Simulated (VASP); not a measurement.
# Li₂Se: convergence, band structure

Li₂Se, Fm-3m (no. 225), 3 atoms in the cell. AM05; PAW potentials Se, Li_sv (PBE set). VASP 6.6.1.

Wanted: band energies at the path's corners within 0.02 eV; gap on the path within 0.01 eV.

What the run is for: bands; Route: fixed density (ICHARG 11).

Caution: the series after EDIFF ran at its loose choice, so their scatter is partly unfinished convergence.

Band energies at the path's corners: the two highest filled and two next bands alone, counted from the valence top.

POSCAR:
```
Li2Se
1.0
    0.0000000000      3.0025000000      3.0025000000
    3.0025000000      0.0000000000      3.0025000000
    3.0025000000      3.0025000000      0.0000000000
Se Li
1 2
Direct
    0.0000000000      0.0000000000      0.0000000000
    0.7500000000      0.7500000000      0.7500000000
    0.2500000000      0.2500000000      0.2500000000
```

The series start from Plane-wave cutoff (eV): 580; k-point mesh: 5 × 5 × 5; k points a path segment: 12; Electronic threshold (eV): 1e-6; Precision mode (PREC): Accurate; Bands in all (NBANDS): 19. Each series keeps the choices made before it, and each single choice may use up half of a tolerance. Times cover all steps of a run.

## Plane-wave cutoff (eV)

| Plane-wave cutoff (eV) | Band energies at the path's corners, largest deviation (eV) | Gap on the path (eV) | Time (s) |
|---|---|---|---|
| 400 | 0.168 | 2.930 | 31 |
| 500 | 0.019 | 2.944 | 38 |
| 580 | 0.014 | 2.945 | 68 |
| 650 | 0.010 | 2.945 | 58 |
| 800 (reference) | 0.000 | 2.946 | 75 |

Chosen: 650, the loosest value from which every tighter one stays within half of the tolerance.

## k-point mesh

| k-point mesh | Band energies at the path's corners, largest deviation (eV) | Gap on the path (eV) | Time (s) |
|---|---|---|---|
| 2 × 2 × 2 | 0.156 | 2.861 | 56 |
| 3 × 3 × 3 | 0.027 | 2.928 | 56 |
| 4 × 4 × 4 | 0.006 | 2.942 | 57 |
| 5 × 5 × 5 | 0.001 | 2.945 | 58 |
| 7 × 7 × 7 | 0.000 | 2.946 | 61 |
| 8 × 8 × 8 | 0.000 | 2.946 | 67 |
| 10 × 10 × 10 (reference) | 0.000 | 2.946 | 78 |

Chosen: 4 × 4 × 4.

## k points a path segment

| k points a path segment | Band energies at the path's corners, largest deviation (eV) | Gap on the path (eV) |
|---|---|---|
| 5 | 0.000 | 2.942 |
| 8 | 0.000 | 2.942 |
| 12 | 0.000 | 2.942 |
| 20 | 0.000 | 2.942 |
| 32 (reference) | 0.000 | 2.942 |

Chosen: 5.

## Electronic threshold (eV)

| Electronic threshold (eV) | Band energies at the path's corners, largest deviation (eV) | Gap on the path (eV) |
|---|---|---|
| 0.001 | 0.008 | 2.935 |
| 0.0001 | 0.000 | 2.942 |
| 1e-5 | 0.000 | 2.942 |
| 1e-6 | 0.000 | 2.942 |
| 1e-7 (reference) | 0.000 | 2.942 |

Chosen: 0.0001.

## Precision mode (PREC)

| Precision mode (PREC) | Band energies at the path's corners, largest deviation (eV) | Gap on the path (eV) | Time (s) |
|---|---|---|---|
| SingleN | 0.010 | 2.952 | 13 |
| Normal | 0.000 | 2.943 | 16 |
| Accurate (reference) | 0.000 | 2.942 | 26 |

Chosen: Normal.

## Bands in all (NBANDS)

| Bands in all (NBANDS) | Band energies at the path's corners, largest deviation (eV) | Gap on the path (eV) | Time (s) |
|---|---|---|---|
| 8 | 0.007 | 2.942 | 9.7 |
| 9 | 0.002 | 2.942 | 10 |
| 10 | 0.001 | 2.942 | 11 |
| 12 | 0.000 | 2.943 | 12 |
| 19 | 0.000 | 2.943 | 16 |
| 29 (reference) | 0.000 | 2.942 | 21 |

Chosen: 8.

## All choices together

| Input | Band energies at the path's corners, largest deviation (eV) | Gap on the path (eV) |
|---|---|---|
| the program's defaults (naive) | 0.015 | 2.942 |
| chosen settings | 0.010 | 2.942 |
| reference settings throughout | 0.000 | 2.947 |

The tolerance is met.

## The input

INCAR.step1:
```
SYSTEM = Li2Se
  GGA = AM
  ISMEAR = 0
  SIGMA = 0.03
  LWAVE = .False.
  LCHARG = .True.
  NBANDS = 8
  PREC = Normal
  LASPH = .True.
  LREAL = .False.
  ALGO = Normal
  EDIFF = 1E-4
  NELM = 120
  GGA_COMPAT = .False.
  ENCUT = 650
  EFERMI = MIDGAP
```

INCAR.step2, as INCAR.step1 but for:
```
- LCHARG = .True.
+ LCHARG = .False.
+ ICHARG = 11
```

KPOINTS.step1:
```
Automatic mesh
0
Gamma
  4 4 4
  0 0 0
```

KPOINTS.step2:
```
path GXWKGLUWLK,UX
5
line-mode
reciprocal
 0.0000000000  0.0000000000  0.0000000000  G
 0.5000000000  0.0000000000  0.5000000000  X

 0.5000000000  0.0000000000  0.5000000000  X
 0.5000000000  0.2500000000  0.7500000000  W

 0.5000000000  0.2500000000  0.7500000000  W
 0.3750000000  0.3750000000  0.7500000000  K

 0.3750000000  0.3750000000  0.7500000000  K
 0.0000000000  0.0000000000  0.0000000000  G

 0.0000000000  0.0000000000  0.0000000000  G
 0.5000000000  0.5000000000  0.5000000000  L

 0.5000000000  0.5000000000  0.5000000000  L
 0.6250000000  0.2500000000  0.6250000000  U

 0.6250000000  0.2500000000  0.6250000000  U
 0.5000000000  0.2500000000  0.7500000000  W

 0.5000000000  0.2500000000  0.7500000000  W
 0.5000000000  0.5000000000  0.5000000000  L

 0.5000000000  0.5000000000  0.5000000000  L
 0.3750000000  0.3750000000  0.7500000000  K

 0.6250000000  0.2500000000  0.6250000000  U
 0.5000000000  0.0000000000  0.5000000000  X
```

Commands (each step's output is kept before the next begins):
```
cat potpaw_PBE.64/Se/POTCAR potpaw_PBE.64/Li_sv/POTCAR > POTCAR
cp INCAR.step1 INCAR
cp KPOINTS.step1 KPOINTS
mpirun -np 1 vasp_std > vasp.out
cp INCAR.step2 INCAR
cp KPOINTS.step2 KPOINTS
mpirun -np 1 vasp_std > vasp.out
```

The naive input happens to agree within the tolerance here, in 22 s.

Limits: AM05 gaps are mostly well below measured ones; 5 points a segment give these numbers, but are too few to draw the bands.

The chosen input took VASP 6.6.1 9.7 s on 1 core (AMD EPYC 9R45 (Zen 5)), a shared host.

## An input that fails: damping step far too long

The electronic loop stops at its limit of 84 steps.

Changes against the starting input:
```
- ALGO = Normal
- NELM = 120
+ ALGO = Damped
+ NELM = 84
+ TIME = 2.0
```
